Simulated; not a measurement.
Input and command of a calculation (plane waves; scalar-relativistic PAW potentials unless the input names others):

```yaml
crystal:
  lattice:
    - [-2.8444699128, 2.8444699128, 2.4425730263]
    - [2.8444699128, -2.8444699128, 2.4425730263]
    - [2.8444699128, 2.8444699128, -2.4425730263]
  atoms:
    - { symbol: B, position: [0.25, 0.25, 0.0] }
    - { symbol: B, position: [0.75, 0.75, 0.0] }
    - { symbol: W, position: [0.6706273356, 0.1706273356, 0.8412546712] }
    - { symbol: W, position: [0.1706273356, 0.3293726644, 0.5] }
    - { symbol: W, position: [0.3293726644, 0.8293726644, 0.1587453288] }
    - { symbol: W, position: [0.8293726644, 0.6706273356, 0.5] }
basis:
  ecutwfc: 420
kpoints:
  mp_grid: { grid: [10, 10, 10] }
hamiltonian:
  xc: pbe
scf:
  occupations: { method: gaussian, width: 1.0 }
  max_iter: 80
output:
  forces: true
  eigenvalues: true
  stress: true
```

```bash
dft run input.yaml --threads 2 --pin off --max-ram 5120MiB --backend cpu --events-out ev --progress --plain --runs-dir out
```

Abridged log:
```
Basis set: ecut = 420 eV, 1561 PW (Γ), exchange–correlation on 64×64×64 points (8 copies of the dense FFT grid, shifted against one another)
Bands: 41, of which v1, the nominal top of the filled ones, is band 31 counted from 1 (30 counted from 0)
Symmetry: 16 space group operations
k-points: 102 of 1000
SCF iter   1: F=—  HF=-41853.270457 eV  |F-HF|=—  |Δ(HF+E_count)|=         —  Δρ=3.41e-3  dr2=5.85e-3  ethr=1.77e-3  ⟨swp⟩=5.0  Hψ=15593  notcnv=0
SCF iter   2: F=—  HF=-41853.270120 eV  |F-HF|=—  |Δ(HF+E_count)|=   3.37e-4  Δρ=2.08e-3  dr2=2.31e-3  ethr=9.43e-6  ⟨swp⟩=1.3  Hψ=5094  notcnv=0
SCF iter   3: F=—  HF=-41853.270018 eV  |F-HF|=—  |Δ(HF+E_count)|=   1.01e-4  Δρ=2.19e-4  dr2=2.38e-5  ethr=3.73e-6  ⟨swp⟩=2.3  Hψ=5989  notcnv=0
SCF iter   4: F=—  HF=-41853.270028 eV  |F-HF|=—  |Δ(HF+E_count)|=   9.29e-6  Δρ=3.66e-5  dr2=5.51e-7  ethr=3.84e-8  ⟨swp⟩=2.6  Hψ=7086  notcnv=0
SCF iter   5: F=-41853.270028 eV  HF=-41853.270028 eV  |F-HF|=5.03e-9  |Δ(HF+E_count)|=   1.12e-7  Δρ=8.13e-6  dr2=3.21e-8  ethr=8.88e-10  ⟨swp⟩=2.3  Hψ=6433  notcnv=0
SCF iter   6: F=-41853.270028 eV  HF=-41853.270028 eV  |F-HF|=2.47e-10  |Δ(HF+E_count)|=   1.99e-9  Δρ=9.32e-7  dr2=6.50e-10  ethr=5.17e-11  ⟨swp⟩=2.8  Hψ=13397  notcnv=0
SCF 1 converged in 6 iterations: F = -41853.270028 eV  dr2 = 6.50e-10
SCF converged after 6 iterations
Free energy (F): -41853.270028 eV
Harris-Foulkes:  -41853.270028 eV  (|F-HF|=2.47e-10)
Internal energy: -41851.712871 eV  (E = F + TS)
E sigma→0 (E₀):  -41852.491450 eV
Entropy (-TS):   -1.557156 eV (-259.526 meV/atom)
Fermi energy:    20.020498 eV
--- Forces (eV/Å), atoms counted from 1 ---
  atom   1  B      0.00000000     0.00000000     0.00000000
  atom   2  B      0.00000000     0.00000000     0.00000000
  atom   3  W     -0.00557211    -0.00557211     0.00000000
  atom   4  W      0.00557211    -0.00557211     0.00000000
  atom   5  W      0.00557211     0.00557211     0.00000000
  atom   6  W     -0.00557211     0.00557211     0.00000000
--- Stress (GPa, compression-positive) ---
      -15.267288       0.000000       0.000000
        0.000000     -15.267288       0.000000
        0.000000       0.000000     -15.679723
  P = ⅓ Tr σ = -15.4048 GPa (-154.048 kbar)
```

What is wrong with this input?

The fault is a smearing of electronvolts (scf.occupations: {"method": "gaussian", "width": 0.1} → {"method": "gaussian", "width": 1.0}, the first being the value of the sound run). Setting it back cures it. The run converged all the same, with an energy at zero smearing 5.89 meV/atom below the reference's, pressure -15.40 GPa, largest force 0.008 eV/Å, no gap on the mesh, so convergence alone doesn't show that an input is right. A reference run on usual settings, whose relaxation ended at this geometry, converged, and the end of its own relaxation has pressure -16.93 GPa, largest force 0.000 eV/Å, no gap on the mesh (its cell was held, or driven to that pressure on purpose).

The run took 3.5 s on 2 threads of Intel(R) Xeon(R) 6975P-C (Granite Rapids), with other jobs on the host, peak memory 0.56 GiB.